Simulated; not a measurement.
# AlGaN₂ films: biaxial stress and wafer bow

Plane-wave DFT, r2SCAN, scalar-relativistic PAW potentials, cutoff 500 eV, no spin-orbit coupling; no spin polarisation. AlGaN₂ in space group P3m1, a structure that wasn't matched to a measured phase, strained equally along a and b of the conventional cell, with c and the atoms relaxed within the symmetry (a film with c along the normal). Stress is the in-plane mean, tension positive.

| strain (%) | stress (GPa) | E − E(0) (meV/atom) |
| --- | --- | --- |
| -6.0 | -35.21 | 131.2 |
| -4.0 | -21.90 | 56.0 |
| -2.0 | -10.20 | 13.4 |
| +0.0 | 0.00 | 0.0 |
| +2.0 | ? | 12.3 |
| +4.0 | 16.09 | 46.9 |
| +6.0 | 22.13 | 100.4 |

**Question.** Fit the stress, get the biaxial modulus and predict the missing row.

**Answer.** A parabola through the given rows is σ = 0.02 + 4.768 ε -0.1824 ε² GPa (ε in %), so M = dσ/dε = 477 GPa at zero. It predicts 8.83 GPa at +2.0 %; the run gave 8.74 GPa. The miss is 0.09 GPa, so the fit holds. The negative square term means that the film is stiffer in compression than in tension. The energies check it: E/V = Mε² at small strain, and a cubic fit with V = 10.90 Å³/atom gives M = 473 GPa, in agreement.

**Question.** How much does a 50 nm film at +0.2 % strain bow a 300 mm Si(001) wafer 775 μm thick?

**Answer.** The fit, without its small constant, gives σ = 0.95 GPa. Stoney's formula, κ = 6σt_f/(M_s t_s²) with M_s = 180.5 GPa for Si(001) (literature), gives |κ| = 2.63×10⁻³ m⁻¹ and a bow κr²/2 = 29.6 μm at r = 150 mm, with the film side concave (tension pulls the edges up). This assumes a single-crystal or fully textured, unrelaxed film at 0 K.

Cost: about 11 core-minutes for the runs cited, on Arm Neoverse V1 (shared hosts).

The biaxial modulus of 477 GPa is in the range expected for wurtzite-type AlN and GaN, and reflects a stiff network of short, strongly polar covalent metal-nitrogen bonds. The stress-strain slope falls steadily from the most compressed to the most stretched film, and the energy is correspondingly higher in compression than at equal tension. This is ordinary bond anharmonicity: short-range repulsion rises steeply as the bonds shorten, while the restoring force weakens as they lengthen. Relaxation along c and changes in bond angle probably take up part of the strain, but the table does not separate these contributions.

At the small strain used for the wafer, the curvature of the stress law hardly matters, so the bow is essentially a linear-elastic result. Threefold symmetry about the film normal also makes the linear biaxial response isotropic in the plane, so rotated in-plane domains would not by themselves change it. The strain is an input here, so the bow is a response to an assumed mismatch, not a prediction of what growth and cooling would leave in the film.
